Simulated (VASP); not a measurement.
Write the native input for VASP 6.6.1 that does the following.

* Task: relaxation of cell and atoms
* Functional: PBEsol
* Potentials or basis: VASP PAW PBE potentials, release 64 (La, Cu, Sb)
* Cutoff: 600 eV
* k mesh: 8 × 8 × 4
* Occupations: methfessel-paxton, width 0.1 eV
* Spin: no spin polarisation
* Further INCAR settings: ALGO = Normal; EDIFF = 1e-07; IBRION = 2; EDIFFG = -0.005; NSW = 90; ISIF = 3

The structure of LaCuSb2 lies in POSCAR:

```
LaCuSb2                                 
1.0
    4.3393895864      0.0000000000      0.0000000000
    0.0000000000      4.3393895864      0.0000000000
    0.0000000000      0.0000000000     10.2127650458
  La              Cu              Sb            
     2     2     4
Direct
     0.0000000000000000    0.5000000000000000    0.7476434340044461
     0.5000000000000000    0.0000000000000000    0.2523565659955539
     0.5000000000000000    0.5000000000000000    0.5000000000000000
     0.0000000000000000    0.0000000000000000    0.5000000000000000
     0.5000000000000000    0.5000000000000000    0.0000000000000000
     0.0000000000000000    1.0000000000000000    0.0000000000000000
     0.0000000000000000    0.5000000000000000    0.3520949035555925
     0.5000000000000000    0.0000000000000000    0.6479050964444073
```

The cell is a database's computed one.

These files were run (other wordings do the same):

INCAR

```
PREC = Accurate
ENCUT = 600
EDIFF = 1E-7
ISMEAR = 1
SIGMA = 0.1
LREAL = False
LASPH = True
NELM = 80
ALGO = Normal
ISIF = 3
LWAVE = False
LCHARG = False
GGA = PS
IBRION = 2
NSW = 90
EDIFFG = -0.005
KPAR = 2
```

KPOINTS

```
Automatic mesh
0
Gamma
  8 8 4
```

Potentials or basis: VASP PAW PBE potentials, release 64 (La, Cu, Sb).

The run is started by

```sh
$ cat potpaw_PBE.64/La/POTCAR potpaw_PBE.64/Cu/POTCAR potpaw_PBE.64/Sb/POTCAR > POTCAR
$ mpirun -np 2 vasp_std > vasp.out
```

Results of the run:

```json
{
 "Relaxed volume": "24.03 Å³/atom",
 "Relaxed cell": "a = 4.339 Å, b = 4.339 Å, c = 10.210 Å, α = 90.00°, β = 90.00°, γ = 90.00°",
 "Space group after relaxing (to 0.05 Å)": "P4/nmm (No. 129)",
 "Energy gained by relaxing": "0.0 meV/atom",
 "Ionic steps": "2",
 "Pressure after relaxing": "0.0 GPa",
 "Largest force after relaxing": "0.005 eV/Å",
 "Band gap on the k mesh": "none (metal or under the smearing width)"
}
```

Caveat: the PAW data sets were made with another functional, which shifts forces and pressure a little.

Wall time 5.7 min on 2 MPI ranks on Intel(R) Xeon(R) 6975P-C (Granite Rapids), on a shared host, peak memory 0.63 GiB a rank.
